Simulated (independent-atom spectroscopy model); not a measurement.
Model calculation of the refractive index n = 1 − δ + i β from Henke atomic scattering factors, independent atoms; the tables cover 30 eV to 30 keV.

The intended calculation: Cu₂SnS₃, density 4.719 g/cm³, photon energy 12398.4 eV.

Question: The run returned δ = 5.829e-03 and β = 2.978e-04. What was wrong with the input?

Answer: The density was typed in kg/m³, 1000 times too large, and δ and β scale with it. The sound input gives δ = 5.829e-06 and β = 2.978e-07. The typed input was:

```yaml
formula: Cu2SnS3
density: 4719   # g/cm3
photon_energy: 12398.4   # eV
```
